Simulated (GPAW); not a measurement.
An input for GPAW 26.7.0 (LaP):

The input run.py:

```python
import spglib
from ase import Atoms
from ase.eos import EquationOfState
from ase.io import Trajectory, read
from ase.units import GPa
from gpaw import GPAW, PW

atoms = read('LaP.cif')
cell, positions, numbers = spglib.find_primitive(
    (atoms.cell[:], atoms.get_scaled_positions(), atoms.numbers), symprec=1e-4)
atoms = Atoms(numbers, cell=cell, scaled_positions=positions, pbc=True)

traj = Trajectory('eos.traj', 'w')
volumes, energies = [], []
for x in [0.94, 0.96, 0.98, 1.0, 1.02, 1.04, 1.06]:
    a = atoms.copy()
    a.set_cell(atoms.cell * x**(1 / 3), scale_atoms=True)
    calc = GPAW(mode=PW(1600),
                xc='LDA',
                kpts={'size': (6, 6, 6), 'gamma': True},
                occupations={'name': 'fermi-dirac', 'width': 0.05},
                setups='hgh',
                nbands=-12,
                convergence={'density': 1e-05, 'energy': 1e-05},
                maxiter=150,
                txt=f'eos-{x:.2f}.txt')
    a.calc = calc
    energies.append(a.get_potential_energy(force_consistent=True))
    volumes.append(a.get_volume())
    p = -a.get_stress()[:3].mean() / GPa
    calc.write(f'eos-{x:.2f}.gpw')
    traj.write(a)
    print(f'{x:.2f} {volumes[-1]:10.4f} A^3 {energies[-1]:14.6f} eV {p:9.3f} GPa', flush=True)

v0, e0, B = EquationOfState(volumes, energies, eos='birchmurnaghan').fit()
print(f'V0 = {v0:.4f} A^3, E0 = {e0:.6f} eV, B0 = {B / GPa:.2f} GPa')
```

LaP.cif

```cif
data_LaP
_cell_length_a 6.02500000
_cell_length_b 6.02500000
_cell_length_c 6.02500000
_cell_angle_alpha 90.00000000
_cell_angle_beta 90.00000000
_cell_angle_gamma 90.00000000
_space_group_name_H-M_alt 'Fm-3m'
_space_group_name_Hall '-F 4 2 3'
_space_group_IT_number 225
loop_
_space_group_symop_operation_xyz
'x,y,z'
'-x,-y,-z'
'-y,x,z'
'y,-x,-z'
'-x,-y,z'
'x,y,-z'
'y,-x,z'
'-y,x,-z'
'x,-y,-z'
'-x,y,z'
'-y,-x,-z'
'y,x,z'
'-x,y,-z'
'x,-y,z'
'y,x,-z'
'-y,-x,z'
'z,x,y'
'-z,-x,-y'
'z,-y,x'
'-z,y,-x'
'z,-x,-y'
'-z,x,y'
'z,y,-x'
'-z,-y,x'
'-z,x,-y'
'z,-x,y'
'-z,-y,-x'
'z,y,x'
'-z,-x,y'
'z,x,-y'
'-z,y,x'
'z,-y,-x'
'y,z,x'
'-y,-z,-x'
'x,z,-y'
'-x,-z,y'
'-y,z,-x'
'y,-z,x'
'-x,z,y'
'x,-z,-y'
'-y,-z,x'
'y,z,-x'
'-x,-z,-y'
'x,z,y'
'y,-z,-x'
'-y,z,x'
'x,-z,y'
'-x,z,-y'
'x,y+1/2,z+1/2'
'-x,-y+1/2,-z+1/2'
'-y,x+1/2,z+1/2'
'y,-x+1/2,-z+1/2'
'-x,-y+1/2,z+1/2'
'x,y+1/2,-z+1/2'
'y,-x+1/2,z+1/2'
'-y,x+1/2,-z+1/2'
'x,-y+1/2,-z+1/2'
'-x,y+1/2,z+1/2'
'-y,-x+1/2,-z+1/2'
'y,x+1/2,z+1/2'
'-x,y+1/2,-z+1/2'
[... 41 lines left out ...]
'y+1/2,-x,z+1/2'
'-y+1/2,x,-z+1/2'
'x+1/2,-y,-z+1/2'
'-x+1/2,y,z+1/2'
'-y+1/2,-x,-z+1/2'
'y+1/2,x,z+1/2'
'-x+1/2,y,-z+1/2'
'x+1/2,-y,z+1/2'
'y+1/2,x,-z+1/2'
'-y+1/2,-x,z+1/2'
'z+1/2,x,y+1/2'
'-z+1/2,-x,-y+1/2'
'z+1/2,-y,x+1/2'
'-z+1/2,y,-x+1/2'
'z+1/2,-x,-y+1/2'
'-z+1/2,x,y+1/2'
'z+1/2,y,-x+1/2'
'-z+1/2,-y,x+1/2'
'-z+1/2,x,-y+1/2'
'z+1/2,-x,y+1/2'
'-z+1/2,-y,-x+1/2'
'z+1/2,y,x+1/2'
'-z+1/2,-x,y+1/2'
'z+1/2,x,-y+1/2'
'-z+1/2,y,x+1/2'
'z+1/2,-y,-x+1/2'
'y+1/2,z,x+1/2'
'-y+1/2,-z,-x+1/2'
'x+1/2,z,-y+1/2'
'-x+1/2,-z,y+1/2'
'-y+1/2,z,-x+1/2'
'y+1/2,-z,x+1/2'
'-x+1/2,z,y+1/2'
'x+1/2,-z,-y+1/2'
'-y+1/2,-z,x+1/2'
'y+1/2,z,-x+1/2'
'-x+1/2,-z,-y+1/2'
'x+1/2,z,y+1/2'
'y+1/2,-z,-x+1/2'
'-y+1/2,z,x+1/2'
'x+1/2,-z,y+1/2'
'-x+1/2,z,-y+1/2'
'x+1/2,y+1/2,z'
'-x+1/2,-y+1/2,-z'
'-y+1/2,x+1/2,z'
'y+1/2,-x+1/2,-z'
'-x+1/2,-y+1/2,z'
'x+1/2,y+1/2,-z'
'y+1/2,-x+1/2,z'
'-y+1/2,x+1/2,-z'
'x+1/2,-y+1/2,-z'
'-x+1/2,y+1/2,z'
'-y+1/2,-x+1/2,-z'
'y+1/2,x+1/2,z'
'-x+1/2,y+1/2,-z'
'x+1/2,-y+1/2,z'
'y+1/2,x+1/2,-z'
'-y+1/2,-x+1/2,z'
'z+1/2,x+1/2,y'
'-z+1/2,-x+1/2,-y'
'z+1/2,-y+1/2,x'
'-z+1/2,y+1/2,-x'
'z+1/2,-x+1/2,-y'
'-z+1/2,x+1/2,y'
'z+1/2,y+1/2,-x'
'-z+1/2,-y+1/2,x'
'-z+1/2,x+1/2,-y'
'z+1/2,-x+1/2,y'
'-z+1/2,-y+1/2,-x'
'z+1/2,y+1/2,x'
'-z+1/2,-x+1/2,y'
'z+1/2,x+1/2,-y'
'-z+1/2,y+1/2,x'
'z+1/2,-y+1/2,-x'
'y+1/2,z+1/2,x'
'-y+1/2,-z+1/2,-x'
'x+1/2,z+1/2,-y'
'-x+1/2,-z+1/2,y'
'-y+1/2,z+1/2,-x'
'y+1/2,-z+1/2,x'
'-x+1/2,z+1/2,y'
'x+1/2,-z+1/2,-y'
'-y+1/2,-z+1/2,x'
'y+1/2,z+1/2,-x'
'-x+1/2,-z+1/2,-y'
'x+1/2,z+1/2,y'
'y+1/2,-z+1/2,-x'
'-y+1/2,z+1/2,x'
'x+1/2,-z+1/2,y'
'-x+1/2,z+1/2,-y'
loop_
_atom_site_label
_atom_site_type_symbol
_atom_site_symmetry_multiplicity
_atom_site_Wyckoff_symbol
_atom_site_fract_x
_atom_site_fract_y
_atom_site_fract_z
_atom_site_occupancy
La1 La 4 a 0.0000000000 0.0000000000 0.0000000000 1
P1 P 4 b 0.5000000000 0.0000000000 0.0000000000 1
```

Potentials or basis: HGH pseudopotentials, pw.

Command:

```bash
$ OMP_NUM_THREADS=1 python run.py
```

Problem. What does the program do with it?

Solution. The run stopped without a result. It printed:

Output:

```text
__  _  _
 | _ |_)|_||  |
 |__||  | ||/\| - 26.7.0

Input parameters:
  mode=PW(ecut=1600.0),
  convergence={'density': 1e-05, 'energy': 1e-05},
  kpts=MonkhorstPack(size=(6, 6, 6), gamma=True),
  maxiter=150,
  nbands=-12,
  occupations=Occupations(name='fermi-dirac', width=0.05),
  setups={'default': 'hgh'},
  xc=XC(name='LDA')
```

On the terminal:

```text
Traceback (most recent call last):
  File "run.py", line 28, in <module>
  File "ase/atoms.py", line 1968, in get_potential_energy
  File "new/ase_interface.py", line 292, in get_potential_energy
  File "new/ase_interface.py", line 215, in calculate_property
  File "new/ase_interface.py", line 153, in iconverge
  File "new/ase_interface.py", line 258, in create_new_calculation
  File "new/calculation.py", line 158, in from_parameters
  File "new/calculation.py", line 135, in __init__
  File "dft.py", line 987, in create_dft_calculation_components
  File "dft.py", line 973, in dft_component_builder
  File "dft.py", line 136, in dft_components_builder
  File "pw/builder.py", line 37, in __init__
  File "pwfd/builder.py", line 20, in __init__
  File "new/builder.py", line 96, in __init__
  File "setup.py", line 1323, in __init__
  File "setup.py", line 50, in create_setup
KeyError: 'La'
```

Timing: the LDA equation of state behind this (2 atoms in its input) lasted 0.69 s of wall time on one thread of Intel Xeon Platinum 8581C (Emerald Rapids). The host was shared, so the time is rough.
